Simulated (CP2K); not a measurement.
# ZrSnTe (P4/nmm) in CP2K: relaxation of cell and atoms with LDA

Aim: the relaxation of cell and atoms of ZrSnTe with LDA.

All numbers are computed with CP2K 2026.2; they aren't measurements. Logs are shortened: lines on timing, memory, paths and dates and some standing lists are left out, and cuts for length are marked.

## (1) The structure

The structure is tetragonal, space group P4/nmm (No. 129). Conventional cell: a = 4.097 Å, b = 4.097 Å, c = 8.786 Å, α = 90.00°, β = 90.00°, γ = 90.00°. Around Te (site symmetry 4mm) lie 5 Zr at 3.07 to 3.13 Å. Sn (site symmetry -4m2) is surrounded by 4 Sn at 2.90 Å and 4 Zr at 3.09 Å. Zr (site symmetry 4mm) has 5 Te at 3.07 to 3.13 Å and 4 Sn at 3.09 Å as nearest neighbours.

The cell comes from a database or a generator and needn't be the stable form of this composition.

## (2) Relaxation of cell and atoms, LDA

zrsnte_vcrelax.inp

```
&GLOBAL
  PROJECT zrsnte_vcrelax
  RUN_TYPE CELL_OPT
  PRINT_LEVEL LOW
&END GLOBAL
&FORCE_EVAL
  METHOD QS
  STRESS_TENSOR ANALYTICAL
  &DFT
    BASIS_SET_FILE_NAME BASIS_MOLOPT_UZH
    POTENTIAL_FILE_NAME GTH_POTENTIALS
    &MGRID
      CUTOFF 450
      REL_CUTOFF 60
      NGRIDS 5
    &END MGRID
    &QS
      METHOD GPW
      EPS_DEFAULT 1.0E-9
      EXTRAPOLATION USE_PREV_P
    &END QS
    &KPOINTS
      SCHEME MONKHORST-PACK 5 5 3
      GAMMA_CENTERED T
    &END KPOINTS
    &SCF
      SCF_GUESS ATOMIC
      EPS_SCF 1.0E-6
      MAX_SCF 100
      ADDED_MOS 24
      CHOLESKY OFF
      EPS_EIGVAL 1.0E-7
      &DIAGONALIZATION ON
        ALGORITHM STANDARD
      &END DIAGONALIZATION
      &MIXING ON
        METHOD BROYDEN_MIXING
        ALPHA 0.4
        BETA 1.5
        NBUFFER 8
      &END MIXING
      &SMEAR ON
        METHOD FERMI_DIRAC
        ELECTRONIC_TEMPERATURE 300.56
      &END SMEAR
    &END SCF
    &XC
      &XC_FUNCTIONAL
        &LDA_X
        &END LDA_X
        &LDA_C_PW
        &END LDA_C_PW
      &END XC_FUNCTIONAL
    &END XC
    &PRINT
      &KPOINTS ON
      &END KPOINTS
      &MULLIKEN ON
        &EACH
          CELL_OPT 0
        &END EACH
        ADD_LAST NUMERIC
      &END MULLIKEN
      &MO ON
        ENERGIES T
        OCCUPATION_NUMBERS T
        &EACH
          QS_SCF 0
          CELL_OPT 0
        &END EACH
        ADD_LAST NUMERIC
      &END MO
      &LOWDIN ON
        &EACH
          CELL_OPT 0
        &END EACH
        ADD_LAST NUMERIC
      &END LOWDIN
      &HIRSHFELD ON
        SHAPE_FUNCTION DENSITY
        &EACH
          CELL_OPT 0
        &END EACH
        ADD_LAST NUMERIC
      &END HIRSHFELD
    &END PRINT
  &END DFT
  &SUBSYS
    &CELL
      A 4.0970792600 0.0000000000 0.0000000000
      B 0.0000000000 4.0970792600 0.0000000000
      C 0.0000000000 0.0000000000 8.7858365800
      PERIODIC XYZ
    &END CELL
    &COORD
      SCALED
      Te  0.0000000000 0.5000000000 0.3805865400
      Te  0.5000000000 0.0000000000 0.6194134600
      Sn  0.5000000000 0.5000000000 0.0000000000
      Sn  0.0000000000 0.0000000000 0.0000000000
      Zr  0.0000000000 0.5000000000 0.7364346300
      Zr  0.5000000000 0.0000000000 0.2635653700
    &END COORD
    &KIND Te
      BASIS_SET TZVP-MOLOPT-PBE-GTH-q6
      POTENTIAL GTH-PADE-q6
    &END KIND
    &KIND Sn
      BASIS_SET TZVP-MOLOPT-PBE-GTH-q4
      POTENTIAL GTH-PADE-q4
    &END KIND
    &KIND Zr
      BASIS_SET TZVP-MOLOPT-PBE-GTH-q12
      POTENTIAL GTH-PADE-q12
    &END KIND
    &PRINT
      &ATOMIC_COORDINATES ON
      &END ATOMIC_COORDINATES
      &CELL ON
      &END CELL
      &SYMMETRY ON
      &END SYMMETRY
    &END PRINT
  &END SUBSYS
  &PRINT
    &FORCES ON
    &END FORCES
    &STRESS_TENSOR ON
    &END STRESS_TENSOR
  &END PRINT
&END FORCE_EVAL
&MOTION
  &CELL_OPT
    OPTIMIZER BFGS
    MAX_ITER 40
    MAX_FORCE [eV*angstrom^-1] 0.05
    RMS_FORCE [eV*angstrom^-1] 0.05
    MAX_DR 1.0E-2
    RMS_DR 1.0E-2
    EXTERNAL_PRESSURE [bar] 0.0
    PRESSURE_TOLERANCE [bar] 500
    KEEP_SPACE_GROUP T
  &END CELL_OPT
  &PRINT
    &TRAJECTORY ON
    &END TRAJECTORY
    &CELL ON
    &END CELL
    &FORCES ON
    &END FORCES
    &STRESS ON
    &END STRESS
    &RESTART OFF
    &END RESTART
    &RESTART_HISTORY OFF
    &END RESTART_HISTORY
  &END PRINT
&END MOTION
```

Potentials or basis: GTH_POTENTIALS Te GTH-PADE-q6, Sn GTH-PADE-q4, Zr GTH-PADE-q12; TZVP-MOLOPT-PBE-GTH basis.

Started as:

```sh
$ OMP_NUM_THREADS=1 mpirun -n 3 cp2k.psmp -i zrsnte_vcrelax.inp -o zrsnte_vcrelax.out
```

zrsnte_vcrelax.out:

```text

 CP2K| version string:                                       CP2K version 2026.2
 CP2K| Input file name                                        zrsnte_vcrelax.inp

 GLOBAL| Force Environment number                                              1
 GLOBAL| Basis set file name                                    BASIS_MOLOPT_UZH
 GLOBAL| Potential file name                                      GTH_POTENTIALS
 GLOBAL| MM Potential file name                                     MM_POTENTIAL
 GLOBAL| Coordinate file name                                      __STD_INPUT__
 GLOBAL| Method name                                                        CP2K
 GLOBAL| Project name                                             zrsnte_vcrelax
 GLOBAL| Run type                                                       CELL_OPT
 GLOBAL| FFT library                                                       FFTW3
 GLOBAL| Diagonalization library                                       ScaLAPACK
 GLOBAL| Cholesky decomposition library                                ScaLAPACK
 GLOBAL| DGEMM library                                                      BLAS
 GLOBAL| Direct generalized diagonalization requested                          F
 GLOBAL| Matrix multiplication library                                 ScaLAPACK
 GLOBAL| Global print level                                                  LOW
 GLOBAL| Total number of message passing processes                             3
 GLOBAL| Number of threads for this process                                    1
 GLOBAL| CPU model name                                                  UNKNOWN

 CELL| Volume [angstrom^3]:                                           147.479566
 CELL| Vector a [angstrom]:       4.097     0.000     0.000   |a| =     4.097079
 CELL| Vector b [angstrom]:       0.000     4.097     0.000   |b| =     4.097079
 CELL| Vector c [angstrom]:       0.000     0.000     8.786   |c| =     8.785837
 CELL| Angle (b,c), alpha [degree]:                                    90.000000
 CELL| Angle (a,c), beta  [degree]:                                    90.000000
 CELL| Angle (a,b), gamma [degree]:                                    90.000000
 CELL| Numerically orthorhombic:                                             YES
 CELL| Periodicity                                                           XYZ

 CELL_REF| Volume [angstrom^3]:                                       147.479566
 CELL_REF| Vector a [angstrom     4.097     0.000     0.000   |a| =     4.097079
 CELL_REF| Vector b [angstrom     0.000     4.097     0.000   |b| =     4.097079
 CELL_REF| Vector c [angstrom     0.000     0.000     8.786   |c| =     8.785837
 CELL_REF| Angle (b,c), alpha [degree]:                                90.000000
 CELL_REF| Angle (a,c), beta  [degree]:                                90.000000
 CELL_REF| Angle (a,b), gamma [degree]:                                90.000000
 CELL_REF| Numerically orthorhombic:                                         YES
 CELL_REF| Periodicity                                                       XYZ

 GENERATE|  Preliminary Number of Bonds generated:                             0
 GENERATE|  Achieved consistency in connectivity generation.

 *******************************************************************************
[... 1468 lines left out ...]
 OPT| **************************************************************************

 *******************************************************************************
 ***                    GEOMETRY OPTIMIZATION COMPLETED                      ***
 *******************************************************************************

 write_final_structure: Optimization converged, writing XYZ file gladly:
  zrsnte_vcrelax-FINAL-1_12.xyz

 write_final_structure: Optimization converged, writing CIF file gladly:
  zrsnte_vcrelax-FINAL-1_12.cif

 write_final_structure: Done!

                    Reevaluating energy at the minimum

 CELL| Volume [angstrom^3]:                                           138.316218
 CELL| Vector a [angstrom]:       4.005     0.000     0.000   |a| =     4.005075
 CELL| Vector b [angstrom]:       0.000     4.005     0.000   |b| =     4.005075
 CELL| Vector c [angstrom]:       0.000     0.000     8.623   |c| =     8.622870
 CELL| Angle (b,c), alpha [degree]:                                    90.000000
 CELL| Angle (a,c), beta  [degree]:                                    90.000000
 CELL| Angle (a,b), gamma [degree]:                                    90.000000
 CELL| Numerically orthorhombic:                                             YES
 CELL| Periodicity                                                           XYZ
[... 768 lines left out ...]
 MO|     45               0.809539              22.028673               0.000000
 MO|     46               0.829685              22.576878               0.000000
 MO| Sum:                                                              44.000000
 MO| E(Fermi):            0.330164 a.u.          8.984226 eV
 MO| Band gap:            0.125521 a.u.          3.415607 eV

 [... the levels of further k-points ...]

 !-----------------------------------------------------------------------------!
                     Mulliken Population Analysis

 #  Atom  Element  Kind  Atomic population                           Net charge
       1     Te       1          5.674392                              0.325608
       2     Te       1          5.674393                              0.325607
       3     Sn       2          3.812113                              0.187887
       4     Sn       2          3.812110                              0.187890
       5     Zr       3         12.513495                             -0.513495
       6     Zr       3         12.513498                             -0.513498
 # Total charge                             44.000000                 -0.000000

 !-----------------------------------------------------------------------------!

 !-----------------------------------------------------------------------------!
                           Hirshfeld Charges

  #Atom  Element  Kind  Ref Charge     Population                    Net charge
      1       Te     1       6.000          5.990                         0.010
      2       Te     1       6.000          5.990                         0.010
      3       Sn     2       4.000          4.036                        -0.036
      4       Sn     2       4.000          4.036                        -0.036
      5       Zr     3      12.000         11.974                         0.026
      6       Zr     3      12.000         11.974                         0.026

  Total Charge                                                            0.000
 !-----------------------------------------------------------------------------!

 LOWDIN POPULATION ANALYSIS

 #  Atom  Element  Kind  Atomic population                           Net charge
       1     Te       1          4.709738                              1.290262
       2     Te       1          4.709738                              1.290262
       3     Sn       2          3.763584                              0.236416
       4     Sn       2          3.763583                              0.236417
       5     Zr       3         13.526679                             -1.526679
       6     Zr       3         13.526678                             -1.526678
 # Total charge                             44.000000                 -0.000000

 ENERGY| Total FORCE_EVAL ( QS ) energy [hartree]           -118.166578472026458
```

Run time: 4.3 min. Hardware: 3 MPI ranks of Arm Neoverse V2, shared host.

Results:

```
Free energy                            : -3215.4761 eV
Relaxed volume                         : 23.05 Å³/atom
Relaxed cell                           : a = 4.005 Å, b = 4.005 Å, c = 8.623 Å, α = 90.00°, β = 90.00°, γ = 90.00°
Space group after relaxing (to 0.05 Å) : P4/nmm (No. 129)
Energy gained by relaxing              : 28.0 meV/atom
Ionic steps                            : 14
Pressure after relaxing                : 0.0 GPa
Largest force after relaxing           : 0.005 eV/Å
Band gap on the k mesh                 : none (metal or under the smearing width)
Mulliken charges                       : Te +0.33; Sn +0.19; Zr -0.51 e
Hirshfeld charges                      : Te +0.01; Sn -0.04; Zr +0.03 e
```

Forces on the atoms (eV/Å):
```
Te   0.000  0.000  0.004
Te   0.000  0.000 -0.004
Sn   0.000  0.000  0.000
Sn   0.000  0.000  0.000
Zr   0.000  0.000  0.005
Zr   0.000  0.000 -0.005
```

The path:
```
step  energy change (eV)  largest force (eV/Å)  volume (Å³)
   1              0.0000                0.0701       147.48
   2             -0.0338                0.0714       146.46
   3             -0.1519                0.0933       138.20
   4             -0.1547                0.0785       139.20
   5             -0.1555                0.0678       139.21
   6             -0.1619                0.1198       138.81
   7             -0.1625                0.1164       138.74
   8             -0.1673                0.0852       138.16
   9             -0.1676                0.0536       138.25
  10             -0.1678                0.0412       138.34
  11             -0.1679                0.0380       138.37
  12             -0.1680                0.0188       138.36
  13             -0.1681                0.0046       138.32
  14             -0.1681                0.0046       138.32
```

Final structure:
```xyz
6
Lattice="4.0051 0.0000 0.0000 0.0000 4.0051 0.0000 0.0000 0.0000 8.6229" Properties=species:S:1:pos:R:3 pbc="T T T"
Te    0.0000    2.0025    3.2947
Te    2.0025    0.0000    5.3282
Sn    2.0025    2.0025    0.0000
Sn    0.0000    0.0000    0.0000
Zr    0.0000    2.0025    6.3489
Zr    2.0025    0.0000    2.2740
```

Levels at points of the mesh, in eV from the Fermi level:
```csv
k point,band 19,band 20,band 21,band 22,band 23,band 24,band 25,band 26
"(0.00, 0.00, 0.00)",-2.01,-1.16,-1.16,-0.47,0.06,0.15,0.62,0.75
```

Caveat: Mulliken charges move with the basis; with these potentials and basis sets, volumes of gold and of layered tellurides can stand 1.5 % and more from those of plane-wave programs; the basis of atomic orbitals isn't converged, which shifts pressures, moduli and gaps.
